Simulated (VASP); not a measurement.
# Cu3N in VASP 6.6.1, single-point calculation

INCAR

```
PREC = Accurate
ENCUT = 520
LREAL = .FALSE.
NBANDS = 27
GGA = PE
IBRION = -1
NSW = 0
ISMEAR = -1
EDIFF = 1E-7
LASPH = .FALSE.
LWAVE = .FALSE.
NELM = 120
SIGMA = 0.02
ISIF = 2
LCHARG = .FALSE.
LMAXMIX = 4
```

KPOINTS

```
KPOINTS created by Atomic Simulation Environment
0
Gamma
6 6 6
0 0 0
```

POSCAR

```
Cu N
 1.0000000000000000
     3.7893700816842903    0.0000000000000000   -0.0000000000000000
    -0.0000000000000000    3.7893700816842903    0.0000000000000000
     0.0000000000000000    0.0000000000000000    3.7893700816842903
 Cu  N
   3   1
Cartesian
  1.8946850408421452 -0.0000000000000000 -0.0000000000000000
  0.0000000000000000  1.8946850408421452 -0.0000000000000000
  0.0000000000000000  0.0000000000000000  1.8946850408421452
 -0.0000000000000000  0.0000000000000000 -0.0000000000000000
```

The recommended PBE PAW datasets give the neutral cell 38 valence electrons.

Command

```
mpirun -np 1 vasp_std
```

Question: Predict the outcome of this run.

Answer: It converged. Results: gap between bands v and c on the k mesh 0.13 eV; least direct gap on the k mesh 0.68 eV; pressure 4.6 GPa. Band v is the last that the valence electrons fill when counted band by band, and c is the next.

OSZICAR

```
N       E                     dE             d eps       ncg     rms          rms(c)
DAV:   1     0.300767691424E+03    0.30077E+03   -0.17423E+04  1096   0.226E+03
DAV:   2     0.132745666093E+02   -0.28749E+03   -0.27416E+03  1089   0.372E+02
DAV:   3    -0.216572781100E+02   -0.34932E+02   -0.33408E+02  1422   0.158E+02
DAV:   4    -0.230285743574E+02   -0.13713E+01   -0.13580E+01  1466   0.343E+01
DAV:   5    -0.230443077241E+02   -0.15733E-01   -0.15729E-01  1434   0.364E+00    0.160E+01
DAV:   6    -0.207583058011E+02    0.22860E+01   -0.37912E+01  1428   0.134E+02    0.102E+01
DAV:   7    -0.183474780231E+02    0.24108E+01   -0.96483E+00  1318   0.752E+01    0.252E+00
DAV:   8    -0.183657470095E+02   -0.18269E-01   -0.65059E-01  1375   0.577E+00    0.145E+00
DAV:   9    -0.183378246211E+02    0.27922E-01   -0.34090E-02  1606   0.274E+00    0.283E-01
DAV:  10    -0.183369556140E+02    0.86901E-03   -0.83922E-03  1390   0.130E+00    0.135E-01
DAV:  11    -0.183367813020E+02    0.17431E-03   -0.22310E-03  1552   0.723E-01    0.735E-02
DAV:  12    -0.183366964948E+02    0.84807E-04   -0.60073E-04  1579   0.254E-01    0.203E-02
DAV:  13    -0.183366921494E+02    0.43454E-05   -0.61675E-05  1399   0.792E-02    0.115E-02
DAV:  14    -0.183366920444E+02    0.10493E-06   -0.78273E-06  1448   0.263E-02    0.332E-03
DAV:  15    -0.183366921881E+02   -0.14368E-06   -0.21717E-06  1549   0.234E-02    0.369E-03
DAV:  16    -0.183366921469E+02    0.41248E-07   -0.15258E-07   791   0.840E-03
   1 F= -.18336692E+02 E0= -.18336602E+02  d E =-.180986E-03
```

Standard output (part)

```
POSCAR found type information on POSCAR CuN
 POSCAR found :  2 types and       4 ions
 LDA part: xc-table for (Slater+PW92), standard interpolation
 POSCAR, INCAR and KPOINTS ok, starting setup
 WAVECAR not read
 entering main loop
```

On sound settings PBE gives a gap of 0.14 eV on its mesh and a pressure of 4.5 GPa for the intended cell.

The VASP run behind this (4 atoms in its input) took 23 s of wall time on one MPI rank of Intel Xeon Platinum 8488C. The host was shared with other jobs.
